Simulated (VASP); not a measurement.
Crystal: BPO4.

```
P O B
1.0
    -2.16600    2.16600    3.32000
     2.16600   -2.16600    3.32000
     2.16600    2.16600   -3.32000
P O B
1 4 1
Cartesian
  0.0000 0.0000 0.0000
  3.2057 0.5978 -0.8698
  1.5682 1.0397 4.1898
  -1.0397 1.5682 2.4502
  0.5978 1.1263 0.8698
  0.0000 2.1660 1.6600
```

Base run:

| Quantity | Value |
| --- | --- |
| Program | VASP 6.6.1 |
| Functional | MS2 |
| Potentials or basis | VASP PAW PBE potentials, release 64 (P, O, B) |
| Cutoff | 520 eV |
| k mesh | 9 × 9 × 9 |
| Occupations | fermi-dirac, width 0.05 eV |
| Spin | no spin polarisation |

Its results: band gap on the k mesh 7.98 eV, indirect (least direct gap 8.18 eV); pressure 1.9 GPa; largest force 1.581 eV/Å.

The run is repeated on the same cell with these changes: functional from MS2 to revTPSS. What comes out?

Band gap on the k mesh 7.74 eV, indirect (least direct gap 7.94 eV); pressure 6.9 GPa; largest force 1.511 eV/Å.

Caveats: the PAW data sets were made with another functional, which shifts forces and pressure a little.

Wall time of the runs with 6 atoms in the input: revTPSS band structure, 8.3 min; MS2 band structure, 11 min. They ran on one MPI rank of Intel Xeon Platinum 8488C (Sapphire Rapids). Launch command: `mpirun -np 1 vasp_std > vasp.out`. This isn't a like-for-like benchmark. The hosts were shared with other jobs.
